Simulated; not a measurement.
**K2TiF6 (P-3m1) from LDA to hybrids**

All numbers come from a PAW code. No spin polarisation and no zero-point or thermal motion.

A 9-atom cell of K2TiF6 started from a crystallographic database, relaxed with r2SCAN. Space group P-3m1 (No. 164), trigonal; a = 5.700 Å, c = 4.604 Å in the conventional setting, 14.39 Å³ an atom. K is surrounded by 12 F at 2.79–2.98 Å; Ti is surrounded by 6 F at 1.87 Å; F is surrounded by 1 Ti at 1.87 Å and 4 K at 2.79–2.98 Å.

```yaml
crystal:
  lattice:
    - [5.70032, 0.00000, 0.00000]
    - [-2.85016, 4.93662, 0.00000]
    - [0.00000, 0.00000, 4.60363]
  atoms:
    - { symbol: K, position: [0.33333, 0.66667, 0.70022] }
    - { symbol: K, position: [0.66667, 0.33333, 0.29978] }
    - { symbol: Ti, position: [0.00000, 0.00000, 0.00000] }
    - { symbol: F, position: [0.15760, 0.84240, 0.22653] }
    - { symbol: F, position: [0.15760, 0.31520, 0.22653] }
    - { symbol: F, position: [0.68480, 0.84240, 0.22653] }
    - { symbol: F, position: [0.84240, 0.15760, 0.77347] }
    - { symbol: F, position: [0.31520, 0.15760, 0.77347] }
    - { symbol: F, position: [0.84240, 0.68480, 0.77347] }
```

Relaxed lattice by functional, symmetry kept:
```csv
functional,k mesh,a (Å),c (Å),volume (Å³/atom)
PBE,6×6×6,5.836,4.777,15.66
r2SCAN,6×6×6,5.700,4.604,14.39
PBEsol,6×6×6,5.710,4.643,14.57
LDA,6×6×6,5.543,4.447,13.15
```

Band edges at fixed r2SCAN geometry:
```csv
level,k mesh,gap (eV),kind,edges,least direct gap (eV),rough cost
LDA,6×6×6,4.93,indirect,"(0, 0.240, -0.323) → Γ",4.94,9 core-seconds
r2SCAN,6×6×6,5.47,indirect,"(0, 0.240, -0.323) → Γ",5.48,25 core-seconds
HSE06,6×6×4,7.14,indirect,"(0, 0.240, -0.323) → Γ",7.15,10 core-minutes
DDH-PBE0,6×6×4,10.21,direct,Γ,10.21,13 core-minutes
PBE0,6×6×4,7.94,indirect,"(0, 0.240, -0.323) → Γ",7.94,10 core-minutes
Hartree-Fock,6×6×4,18.05,direct,Γ,18.05,12 core-minutes
```
Wave cutoffs: 420 eV, 500 eV (r2SCAN).
Points off the special ones are mesh points or PBE's searched band edges, reused at the other levels. PBE's own run along the path (5.00 eV) came before the search for the edges and missed one, so it isn't listed.
Costs come from shared machines and give only the order. The runs had 4 threads of Intel(R) Xeon(R) 6975P-C (Granite Rapids) (shared host).

With HSE06 the valence top lies at k = (0, 0.240, -0.323) and the conduction bottom at Γ, 7.14 eV higher; the smallest vertical gap, at Γ, is 7.15 eV. Least and direct gap differ so little that the kind isn't settled. A second conduction valley, at L, lies only 23 meV higher, so their order isn't settled.

Direct and least gap lie within 0.04 eV at some levels, so the kind of gap isn't settled.

r2SCAN (ground state on 6×6×4): The clamped-ion dielectric constant comes out as 2.26 along x and y, 2.21 along z. Born charges, averaged over directions: K +1.25, Ti +4.20, F -1.12 e. PBE (ground state on 6×6×4): ε∞: 2.34 along x and y, 2.29 along z. Born charges, averaged over directions: K +1.26, Ti +4.15, F -1.11 e.

On the PBEsol cell (a = 5.710 Å, c = 4.643 Å), with PBEsol: All optical modes at Γ are real, from 39 to 591 cm⁻¹ without the longitudinal term; this says nothing of other wave vectors. With the long-range field the highest mode reaches 662 cm⁻¹. ε∞: 2.35 along x and y, 2.29 along z. With the ions relaxed, ε⁰ is 9.5 along x and y, 10.8 along z. Born charges, averaged over directions: K +1.26, Ti +4.14, F -1.11 e.

Coordinates of k points refer to the reciprocal vectors of the primitive cell of the runs.

The meshes of the hybrids are coarse, so their gaps aren't converged to the digits shown.
